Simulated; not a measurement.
Runs of the program on Cs2AgBiBr6. Symmetry: Fm-3m, No. 225, cubic system. Conventional cell: a = 11.232 Å, b = 11.232 Å, c = 11.232 Å, α = 90.00°, β = 90.00°, γ = 90.00°. Bi (site symmetry m-3m) has 6 Br at 2.81 Å as nearest neighbours. Around Cs (site symmetry -43m) lie 12 Br at 3.97 Å. Ag (site symmetry m-3m) has 6 Br at 2.80 Å as nearest neighbours. Br (site symmetry 4mm) is surrounded by 1 Ag at 2.80 Å and 1 Bi at 2.81 Å.

| task | level | cell | k mesh | cutoff (eV) | points for each segment of the path | gap on the mesh (eV) | pressure (GPa) | relaxed volume (Å³/atom) | largest force (eV/Å) |
| --- | --- | --- | --- | --- | --- | --- | --- | --- | --- |
| relaxation of cell and atoms | PBEsol | relaxed | 4 × 4 × 4 | 420 | - | 1.09 | 0.0 | 35.00 | - |
| relaxation of cell and atoms | LDA | relaxed | 4 × 4 × 4 | 420 | - | 0.94 | 0.0 | 33.26 | 0.01 |
| band structure | PBEsol | as given | 4 × 4 × 4 | 420 | 10 | 1.17 | 0.0 | - | 0.30 |
| relaxation of cell and atoms | r2SCAN | relaxed | 4 × 4 × 4 | 500 | - | 1.67 | 0.0 | (b) | - |
| band structure | r2SCAN | as given | 4 × 4 × 4 | 500 | 10 | 1.67 | 1.0 | - | 0.24 |
| relaxation of cell and atoms | RPBE | relaxed | 3 × 3 × 3 | 420 | - | (a) | 0.0 | (c) | - |
| relaxation of cell and atoms | PBE | relaxed | 4 × 4 × 4 | 420 | - | 1.33 | 0.0 | 37.86 | - |

Alike in all rows: potentials or basis built-in PAW; no spin polarisation; smearing fermi-dirac 0.05 eV.

Problem. Fill in the values left out.

Solution. (a) 2.07; (b) 36.46; (c) 41.05.

Caveats: spin-orbit coupling is left out, which as a rule narrows the gap of such compounds by several tenths of an eV; the PAW data sets come from PBE, with cores solved anew for the run's functional, which leaves a small shift of forces and pressure (some runs); the plane-wave basis is chosen anew once the cell has moved, so the energies of steps on either side of that aren't comparable (some runs); the volume moved by over 15 % (some runs); odd divisions of the mesh miss points on the zone boundary, where band edges often lie, so the gap on the mesh can be too wide (some runs).

A k mesh can miss the band edges, and the runs leave out spin-orbit coupling on Ag, Bi, Br, Cs.

Wall times with 10 atoms in the input: RPBE cell relaxation, 7.6 s; LDA cell relaxation, 17 s; PBEsol cell relaxation, 19 s; PBE cell relaxation, 20 s; r2SCAN cell relaxation, 40 s; r2SCAN band structure, 44 s; PBEsol band structure, 50 s. They ran on 4 threads of various AMD EPYC and Intel Xeon processors. Launch command: `dft run input.yaml --threads 4 --pin off --max-ram 11264MiB --backend cpu --events-out ev --progress --plain --runs-dir out`. This isn't a like-for-like benchmark. The hosts were shared with other jobs. The program was a development build.
